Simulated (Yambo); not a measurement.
A run of Yambo 5.3.0 is set up as follows.

The input optics1.in:

```
optics
chi
Chimod= "HARTREE"
% BndsRnXd
 1 | 38 |
%
NGsBlkXd= 3 Ry
% LongDrXd
 1 | 0 | 0 |
%
% QpntsRXd
 1 | 1 |
%
% EnRngeXd
 0 | 20 | eV
%
% DmRngeXd
 0.1 | 0.1 | eV
%
ETStpsXd= 200
```

Contents of scf.in:

```
&CONTROL
  calculation = 'scf'
  prefix = 'pwscf'
  outdir = './tmp'
  pseudo_dir = './pseudo'
/
&SYSTEM
  ibrav = 0
  nat = 2
  ntyp = 2
  ecutwfc = 66
  nbnd = 20
  occupations = 'smearing'
  smearing = 'fd'
  degauss = 0.00367493
  force_symmorphic = .true.
/
&ELECTRONS
  conv_thr = 4d-10
  electron_maxstep = 120
  mixing_beta = 0.5
/
ATOMIC_SPECIES
Hg   200.5920 Hg.upf
S     32.0600 S.upf
CELL_PARAMETERS angstrom
   0.0000000000    2.9258500000    2.9258500000
   2.9258500000    0.0000000000    2.9258500000
   2.9258500000    2.9258500000    0.0000000000
ATOMIC_POSITIONS crystal
Hg     0.0000000000    0.0000000000    0.0000000000
S      0.7500000000    0.7500000000    0.7500000000
K_POINTS automatic
8 8 8 0 0 0
```

The input nscf.in:

```
&CONTROL
  calculation = 'nscf'
  prefix = 'pwscf'
  outdir = './tmp'
  pseudo_dir = './pseudo'
/
&SYSTEM
  ibrav = 0
  nat = 2
  ntyp = 2
  ecutwfc = 66
  nbnd = 113
  occupations = 'smearing'
  smearing = 'fd'
  degauss = 0.00367493
  force_symmorphic = .true.
/
&ELECTRONS
  conv_thr = 1d-08
  diago_full_acc = .true.
  diago_thr_init = 1d-06
/
ATOMIC_SPECIES
Hg   200.5920 Hg.upf
S     32.0600 S.upf
CELL_PARAMETERS angstrom
   0.0000000000    2.9258500000    2.9258500000
   2.9258500000    0.0000000000    2.9258500000
   2.9258500000    2.9258500000    0.0000000000
ATOMIC_POSITIONS crystal
Hg     0.0000000000    0.0000000000    0.0000000000
S      0.7500000000    0.7500000000    0.7500000000
K_POINTS automatic
4 4 4 0 0 0
```

Potentials or basis: PseudoDojo 0.4.1 SR PBE standard.

Launch:

```sh
$ OMP_NUM_THREADS=1 pw.x -in scf.in > scf.out
$ OMP_NUM_THREADS=1 pw.x -in nscf.in > nscf.out
$ cd tmp/pwscf.save; p2y; mv SAVE ../..; cd ../..
$ OMP_NUM_THREADS=1 yambo
$ OMP_NUM_THREADS=1 yambo -F optics1.in -J optics1 -C optics1_out
```

Predict the band gap on the k mesh, mean-field level.

none (metal or under the smearing width).

Dielectric function (along the field direction of the input):
| energy (eV) | real part | imaginary part |
| --- | --- | --- |
| 0.30 | 38.34 | 13.15 |
| 0.90 | 6.34 | 2.36 |
| 1.61 | 20.14 | 4.54 |
| 2.31 | 1.60 | 4.91 |
| 3.02 | 0.55 | 1.65 |
| 3.62 | 9.91 | 5.75 |
| 4.32 | 4.90 | 2.34 |
| 5.03 | 0.37 | 3.33 |
| 5.73 | -0.32 | 4.53 |
| 6.33 | 1.24 | 2.09 |
| 7.04 | 4.00 | 4.96 |
| 7.74 | 0.08 | 6.58 |
| 8.44 | -1.57 | 2.95 |
| 9.05 | -0.81 | 1.54 |
| 9.75 | 2.21 | 5.46 |
| 10.45 | -1.55 | 3.26 |
| 11.16 | -0.08 | 2.21 |
| 11.76 | -0.52 | 1.30 |
| 12.46 | 0.13 | 1.20 |
| 13.17 | -0.29 | 0.81 |
| 13.87 | -0.38 | 1.37 |
| 14.47 | -0.26 | 0.75 |
| 15.18 | 0.15 | 0.61 |
| 15.88 | 0.59 | 0.59 |
| 16.58 | 0.54 | 0.55 |
| 17.19 | 0.57 | 0.38 |
| 17.89 | 0.63 | 1.07 |
| 18.59 | 0.73 | 0.82 |
| 19.30 | 0.33 | 0.62 |
| 20.00 | 0.47 | 0.56 |

Caveat: the k mesh is coarse (spacing up to 0.46 Å⁻¹), so the values aren't converged; the intraband (Drude) term of the metal is left out; the ground state has no gap, which makes the many-body step unreliable; spectra need much finer meshes, so this one isn't converged; these spectra lack excitons. Spin-orbit coupling is left out, which matters for the levels of Hg.

Run time: the Yambo run behind this (2 atoms in its input) took 4.5 s on one thread of Arm Neoverse V1. The host was shared with other jobs, which can slow a run. The ground-state run before it isn't counted.
